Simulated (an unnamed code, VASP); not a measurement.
**NiTe2 (Melonite) in two plane-wave programs**

One calculation is typed for both programs; each brings its own data sets. How far apart do they land? The structure shown comes from an earlier run, which isn't shown and may have moved the atoms alone.

Method: plane waves, with VASP 6.6.1 beside it; LDA, in the unnamed code.

## Step 1: Starting point

Symmetry: P-3m1, No. 164, trigonal system. Conventional cell: a = 3.861 Å, b = 3.861 Å, c = 5.297 Å, α = 90.00°, β = 90.00°, γ = 120.00°. Nearest to Ni lie 6 Te at 2.57 Å. Nearest to Te lie 3 Ni at 2.57 Å. Farther neighbours and most contacts between anions are not listed.

As a file:

```cif
data_structure
_symmetry_space_group_name_H-M 'P-3m1'
_symmetry_Int_Tables_number 164
_cell_length_a 3.8610
_cell_length_b 3.8610
_cell_length_c 5.2970
_cell_angle_alpha 90.000
_cell_angle_beta 90.000
_cell_angle_gamma 120.000
_cell_volume 68.38
loop_
_atom_site_label
_atom_site_type_symbol
_atom_site_symmetry_multiplicity
_atom_site_Wyckoff_symbol
_atom_site_fract_x
_atom_site_fract_y
_atom_site_fract_z
_atom_site_occupancy
Ni1 Ni 1 a 0.00000 0.00000 0.00000 1
Te1 Te 2 d 0.33333 0.66667 0.24046 1
```

## Step 2: unnamed code: elastic constants, LDA

The unnamed code runs on its default PAW (the set named soft_2) files.

Elastic constants are differences of stresses under small strains, so they test the stress and the mesh.

File input.yaml:

```yaml
crystal:
  lattice:
    - [3.861, 0.0, 0.0]
    - [-1.9305, 3.343724084, 0.0]
    - [0.0, 0.0, 5.297]
  atoms:
    - { symbol: Ni, position: [0.0, 0.0, 0.0] }
    - { symbol: Te, position: [0.3333333333, 0.6666666667, 0.2404341715] }
    - { symbol: Te, position: [0.6666666667, 0.3333333333, 0.7595658285] }
kpoints:
  mp_grid: { grid: [9, 9, 6] }
hamiltonian:
  xc: lda
scf:
  occupations: { method: gaussian, width: 0.1 }
output:
  forces: true
  stress: true
  eigenvalues: true
elastic:
  mode: relaxed_ion
  stencil: two_point
```

On the command line:

```bash
$ dft run input.yaml --threads 2 --pin off --max-ram 5120MiB --backend cpu --events-out ev --progress --plain --runs-dir out
```

Numbers of over 12 decimals in the logs are rounded to 6 here.

What it wrote:

```text
Engine: dft, x86_64-unknown-linux-gnu
Pseudopotentials: kind: paw
Pseudopotential: Ni, paw, valence charge 18, recommended cutoff 420 eV (normal), Ni.paw
Pseudopotential: Te, paw, valence charge 16, recommended cutoff 420 eV (normal), Te.paw
Functional definition: SPW92
  exchange = slater_x
  correlation = pw_c
Crystal: 3 atoms, lattice volume = 68.385 Å³
Basis set: ecut = 420 eV, 1325 PW (Γ)
Bands: 30, of which v1, the nominal top of the filled ones, is band 25 counted from 1 (24 counted from 0)
Symmetry: 12 space group operations
Space group: P-3m1 (ITA 164), of the structure as read, at distance tolerance 4.1e-5 Å
k-points: 62 of 486
Non-local potential: Ni, projectors of the file, l = 0: 3, l = 1: 2, l = 2: 3, l = 3: 1
Non-local potential: Te, projectors of the file, l = 0: 2, l = 1: 2, l = 2: 2, l = 3: 2
PAW form: soft (Blöchl's): semilocal exchange-correlation on the pseudo side does not see the compensation charge
PAW frozen core: Ni, regenerated for the run's functional, and the local potential with it (the file was generated under x = pbe(κ = 0.804, μ = 0.219515), c = pbe(β = 0.066725))
PAW frozen core: Te, regenerated for the run's functional, and the local potential with it (the file was generated under x = pbe(κ = 0.804, μ = 0.219515), c = pbe(β = 0.066725))
PAW one-centre angular grid: Ni, 590 points (default); XC on 64 Gauss nodes
PAW one-centre angular grid: Te, 590 points (default); XC on 64 Gauss nodes
Initial density: superposition of atomic densities (neutral atoms: chi_scale 0, normalization atom), corrected by the library's trained network
Initial wavefunctions: pseudopotential atomic-orbital guess
Functional: x = slater, c = lda
SCF iter   1: F=—  HF=-19428.539853 eV  |F-HF|=—  |Δ(HF+E_count)|=         —  Δρ=1.31e-2  dr2=6.03e-2  ethr=1.77e-3  ⟨swp⟩=6.1  Hψ=7831  notcnv=0
preconditioner: auto → LDOS  [metal: Δε(μ)=0.029 eV  Ē_g=8.261 eV  σ=0.100 eV  W_gap=0.16  n_scr=22 (ndim 8)  ℏωp=21.1 eV  f_vac=0.016  D(μ)=1.64/eV (n_scr^D=8)  β→1.0]
SCF iter   2: F=—  HF=-19428.541278 eV  |F-HF|=—  |Δ(HF+E_count)|=   1.42e-3  Δρ=1.25e-2  dr2=5.77e-2  ethr=1.21e-4  ⟨swp⟩=2.0  Hψ=4167  notcnv=0  defer=33
SCF iter   3: F=—  HF=-19428.531869 eV  |F-HF|=—  |Δ(HF+E_count)|=   9.41e-3  Δρ=4.47e-3  dr2=8.81e-3  ethr=1.15e-4  ⟨swp⟩=2.0  Hψ=3362  notcnv=0  defer=33
SCF iter   4: F=—  HF=-19428.531127 eV  |F-HF|=—  |Δ(HF+E_count)|=   7.42e-4  Δρ=1.95e-3  dr2=1.74e-3  ethr=1.76e-5  ⟨swp⟩=1.0  Hψ=1821  notcnv=0  defer=33
SCF iter   5: F=—  HF=-19428.530974 eV  |F-HF|=—  |Δ(HF+E_count)|=   1.53e-4  Δρ=4.94e-4  dr2=1.26e-4  ethr=3.48e-6  ⟨swp⟩=1.1  Hψ=1833  notcnv=0  defer=33
SCF iter   6: F=—  HF=-19428.530966 eV  |F-HF|=—  |Δ(HF+E_count)|=   8.90e-6  Δρ=4.63e-5  dr2=1.05e-6  ethr=2.51e-7  ⟨swp⟩=2.0  Hψ=2074  notcnv=0  defer=33
SCF iter   7: F=—  HF=-19428.530966 eV  |F-HF|=—  |Δ(HF+E_count)|=   9.06e-7  Δρ=2.18e-5  dr2=2.48e-7  ethr=2.09e-9  ⟨swp⟩=2.0  Hψ=2390  notcnv=0  defer=33
SCF iter   8: F=—  HF=-19428.530966 eV  |F-HF|=—  |Δ(HF+E_count)|=   1.06e-8  Δρ=4.60e-6  dr2=5.56e-9  ethr=4.97e-10  ⟨swp⟩=1.1  Hψ=1826  notcnv=0  defer=33
SCF iter   9: F=—  HF=-19428.530966 eV  |F-HF|=—  |Δ(HF+E_count)|=   1.29e-9  Δρ=6.84e-7  dr2=2.59e-10  ethr=1.11e-11  ⟨swp⟩=2.0  Hψ=2383  notcnv=0  defer=33
SCF iter  10: F=—  HF=-19428.530966 eV  |F-HF|=—  |Δ(HF+E_count)|=  2.91e-11  Δρ=1.29e-7  dr2=7.76e-12  ethr=5.17e-13 (applied; sched 1.00e-12)  ⟨swp⟩=1.9  Hψ=2132  notcnv=0  defer=39
SCF iter  11: F=—  HF=-19428.530966 eV  |F-HF|=—  |Δ(HF+E_count)|=  3.64e-12  Δρ=6.70e-8  dr2=2.95e-12  ethr=1.55e-14 (applied; sched 1.00e-12)  ⟨swp⟩=2.2  Hψ=3034  notcnv=0  defer=39
SCF iter  12: F=-19428.530966 eV  HF=-19428.530966 eV  |F-HF|=7.28e-12  |Δ(HF+E_count)|=    0.00e0  Δρ=1.14e-8  dr2=6.55e-14  ethr=1.00e-12  ⟨swp⟩=6.3  Hψ=8283  notcnv=0
SCF 1 converged in 12 iterations: F = -19428.530966 eV  dr2 = 6.55e-14
  greatest PAW one-centre occupation: 1.002 electrons in one spin orbital (limit 2), on the Ni atom at site 0 (counted from 0), in its partial waves of l = 1
relax step   1: F+E_penalty+E_count = -19428.53096649 eV  Δ(F+E_penalty+E_count) = +0.000e0 eV  max|allowed force component| = 1.280e-3 eV/Å  Δτ_max = 0.0000 Å  (12 SCF iters, accepted)
[...]
relax step   2: F+E_penalty+E_count = -19428.53095017 eV  Δ(F+E_penalty+E_count) = -2.269e-5 eV  max|allowed force component| = 1.293e-4 eV/Å  Δτ_max = 0.0025 Å  (9 SCF iters, accepted)
[...]
relax step   3: F+E_penalty+E_count = -19428.53095017 eV  Δ(F+E_penalty+E_count) = -2.190e-9 eV  max|allowed force component| = 3.770e-7 eV/Å  Δτ_max = 0.0000 Å  (6 SCF iters, accepted)
iter 1 solved again at ethr=1.00e-12 eV; its pass at ethr=3.10e-3 eV (dr2=3.83e-14 eV) is discarded
SCF iter   1: F=—  HF=-19428.530950 eV  |F-HF|=—  |Δ(HF+E_count)|=         —  Δρ=2.70e-9  dr2=2.93e-15  ethr=1.00e-12  ⟨swp⟩=2.5  Hψ=19521  notcnv=0
SCF iter   2: F=-19428.530950 eV  HF=-19428.530950 eV  |F-HF|=3.64e-12  |Δ(HF+E_count)|=  7.28e-12  Δρ=4.18e-9  dr2=8.18e-15  ethr=1.00e-12  ⟨swp⟩=4.5  Hψ=14840  notcnv=0
SCF 31 converged in 2 iterations: F = -19428.530950 eV  dr2 = 8.18e-15
SCF converged after 10 iterations
Free energy (F): -19428.530967 eV
Harris-Foulkes:  -19428.530967 eV  (|F-HF|=3.64e-12)
Internal energy: -19428.522772 eV  (E = F + TS)
E sigma→0 (E₀):  -19428.526870 eV
Entropy (-TS):   -0.008194 eV (-2.731 meV/atom)
Fermi energy:    11.998923 eV
--- Per-component energies (eV) ---
  E_band       = -830.134839
  E_kinetic    = 649.876444
  E_local      = -7176.296688  (includes V_loc(G=0)·N_el)
  E_nonlocal   = 31.413245
  E_hartree    = 3640.611704
  E_xc         = -333.361245
  E_vxc        = -320.640401  (∫ρ·V_xc dr)
  E_paw        = -10585.942325  (= ΣΔE_a)
  E_vpaw       = -1295.710884  (= ΣTr[D̂ρ^β])
  E_aug_tail   = 0.000038  (compensation charges beyond the density's cutoff)
  E_ewald      = -5656.615389
  E_core_change = 1.791443  (= ΣΔE_core)
  E_smearing   = -0.008194  (= −TS)
  E_closure    = -0.000000  (closes the sum)
  Σ components = -19428.530967   (vs F -19428.530967, Δ=0.00e0)
--- Forces (eV/Å), atoms counted from 1 ---
  atom   1  Ni    -0.00000000     0.00000000     0.00000000
  atom   2  Te    -0.00000000     0.00000000    -0.00000045
  atom   3  Te    -0.00000000    -0.00000000     0.00000045
  max |Σ_I F_I| component: 5.78e-19 eV/Å
--- Stress (GPa, compression-positive) ---
       -3.935052       0.000000      -0.000000
        0.000000      -3.935052      -0.000000
       -0.000000      -0.000000      -3.335316
  P = ⅓ Tr σ = -3.7351 GPa (-37.351 kbar)
--- Band table (eV; the first three rows and the last of 62) ---
  k-point 0: bands = [... 21 lower, 10.2885, 12.1624, 12.1624, 12.9462, 12.9462, 14.0845, 15.5901, 17.2999, ... 1 higher]
  k-point 1: bands = [... 21 lower, 10.2912, 12.0196, 12.0196, 13.1260, 13.1260, 13.4371, 15.7027, 17.5609, ... 1 higher]
  k-point 2: bands = [... 21 lower, 10.2909, 11.8118, 11.8118, 12.0714, 13.4179, 13.4179, 16.1209, 17.5697, ... 1 higher]
  k-point 61: bands = [... 21 lower, 9.3394, 9.9002, 10.1891, 10.1891, 13.9924, 13.9924, 18.8135, 18.8135, ... 1 higher]
--- Elastic constants: 3 strain directions × 2 members + reference (group order 12) ---
  dense FFT box of the reference and of every strained cell: 27×27×36
  strains applied: 11, 33, 23; error gains: componentwise 1.00 (the most a stress slope's error grows in a printed constant), spectral 1.41 (1 for all six strains in a standard setting)
  reference relaxed by the batch: 3 steps; max|allowed force component| 1.28e-3 eV/Å at the deck's positions, 4.51e-7 at the last accepted step, 4.46e-7 by the solve of record
  largest displacement 1.4e-4 Å; the constants are those of the deck's cell at these positions:
  atoms:
    - { symbol: Ni, position: [0, 0, 0.0] }
    - { symbol: Te, position: [0.333333, 0.666667, 0.240460] }
    - { symbol: Te, position: [0.666667, 0.333333, 0.759540] }
  C = ∂σ_k/∂η_j (tension-positive GPa; Voigt order 11 22 33 23 13 12):
       121.755     38.587     20.292     -6.124     -0.000     -0.000
        38.587    121.755     20.292      6.124     -0.000     -0.000
        20.878     20.878     39.157      0.000     -0.000      0.000
        -6.122      6.122     -0.000     15.086      0.000     -0.000
         0.000      0.000      0.000     -0.000     15.086     -6.122
        -0.000     -0.000      0.000     -0.000     -6.124     41.584
  reference stress σ⁰ (GPa):      3.935      3.935      3.335      0.000      0.000     -0.000
  C* (energy form; C + prestress term) asymmetry max|C*_kj − C*_jk| = 1.302e-2 GPa — a small one proves nothing (zero by symmetry where the batch's group is 432, −43m or m−3m); a large one is finite-difference/SCF noise where every solve meets its electron count
  moduli (Voigt/Reuss/Hill, GPa): K = 49.13/34.74/41.94   G = 27.88/20.29/24.08   E = 60.64   ν = 0.259
  mechanically stable: yes (min eigenvalue of sym C = 13.74 GPa)
  strain η (Voigt 11):  stress-route row diagonal C_11 = 121.75 GPa, energy-path curvature d²(F+E_count+ΔE)/dδ²/Ω₀ = 121.76 GPa
         δ    σ_11 (GPa)             F (eV)   n_scf  n_hpsi   n_pw
    -2.000e-3       3.6908      -19428.5342157       3   55395   1366   relax 5 steps, max|allowed force component| 7.01e-6 eV/Å
     2.000e-3       4.1778      -19428.5275003       2   38374   1366   relax 3 steps, max|allowed force component| 3.24e-6 eV/Å
  strain η (Voigt 33):  stress-route row diagonal C_33 = 39.16 GPa, energy-path curvature d²(F+E_count+ΔE)/dδ²/Ω₀ = 39.07 GPa
         δ    σ_33 (GPa)             F (eV)   n_scf  n_hpsi   n_pw
    -2.000e-3       3.2551      -19428.5337749       2   16230   1362   relax 3 steps, max|allowed force component| 7.60e-7 eV/Å
     2.000e-3       3.4117      -19428.5280885       2   16199   1366   relax 3 steps, max|allowed force component| 1.15e-6 eV/Å
  strain η (Voigt 23):  stress-route row diagonal C_44 = 15.09 GPa, energy-path curvature d²(F+E_count+ΔE)/dδ²/Ω₀ = 13.31 GPa
         δ    σ_23 (GPa)             F (eV)   n_scf  n_hpsi   n_pw
    -2.000e-3      -0.0305      -19428.5309501       3   53978   1366   relax 4 steps, max|allowed force component| 7.23e-7 eV/Å
     2.000e-3       0.0299      -19428.5309502       2   36977   1366   relax 3 steps, max|allowed force component| 3.77e-7 eV/Å
```

Wall time 2.4 min (2 threads of Intel Xeon at 2.30GHz, shared host); peak memory 0.63 GiB.

[end of part 1 of 2]

[Lines on the potential files, build, host, timing and source positions are cut from VASP's logs without a mark.]

[Logs are printed without paths, hosts, clocks, repeated set-up lines and the standing remarks that a program may print on its own settings, such as how far it seeks lower states.]

[Hosts, paths, dates, database ids (printed as entryN), source tags and the programs' standing remarks are cut or masked in the printed files.]

[VASP runs that did not converge can be left out without a line of their own.]
